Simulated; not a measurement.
Crystal: BaSi2.

```xyz
3
Lattice="4.0620 0.0000 0.0000 -2.0310 3.5178 0.0000 0.0000 0.0000 5.4091" Properties=species:S:1:pos:R:3 pbc="T T T"
Ba    0.0000    0.0000    0.0000
Si    0.0000    2.3452    2.3571
Si    2.0310    1.1726    3.0520
```

The cell is a database's computed one.

| Property | Result |
| --- | --- |
| Program | unnamed code |
| Task | relaxation of cell and atoms |
| Functional | PBEsol |
| Dispersion | D3(BJ) |
| Potentials or basis | built-in PAW |
| Cutoff | 420 eV (not typed: the program's choice for these potentials) |
| k mesh | 8 × 8 × 5 |
| Occupations | fermi-dirac, width 0.05 eV |
| Spin | no spin polarisation |

At the start: volume 25.76 Å³/atom.

**Question.** How do energy, volume and symmetry change on relaxing?

**Answer.** It ends after 7 steps and the volume is 23.55 Å³/atom (-8.6 %); space group P-3m1 (No. 164, to 0.05 Å).

The path:
| step | energy change (eV) | largest force (eV/Å) | volume (Å³) |
| --- | --- | --- | --- |
| 1 | 0.0000 | 0.0775 | 77.29 |
| 2 | -0.0873 | 0.3255 | 70.70 |
| 3 | -0.0984 | 0.1449 | 71.35 |
| 4 | -0.1030 | 0.0412 | 70.90 |
| 5 | -0.1037 | 0.0070 | 70.62 |
| 6 | -0.1037 | 0.0008 | 70.65 |
| 7 | -0.1033 | 0.0006 | 70.65 |

Final structure:
```
Ba Si
1.0
     3.99029    0.00000    0.00000
    -1.99515    3.45569    0.00000
     0.00000    0.00000    5.12348
Ba Si
1 2
Direct
  0.00000 0.00000 0.00000
  0.33333 0.66667 0.43862
  0.66667 0.33333 0.56138
```

Caveat: the plane-wave basis is chosen anew once the cell has moved, so the energies of steps on either side of that aren't comparable; the PAW data sets come from PBE, with cores solved anew for the run's functional, which leaves a small shift of forces and pressure.

Time and hardware: the PBEsol+D3(BJ) cell relaxation behind this (3 atoms in its input) took 5.8 s of wall time on 2 threads of Intel Xeon Platinum 8488C (Sapphire Rapids), with a peak memory of 0.45 GiB. Command: `dft run input.yaml --threads 2 --pin off --max-ram 5632MiB --backend cpu --events-out ev --progress --plain --runs-dir out`. The host was shared with other jobs. The program was a development build.
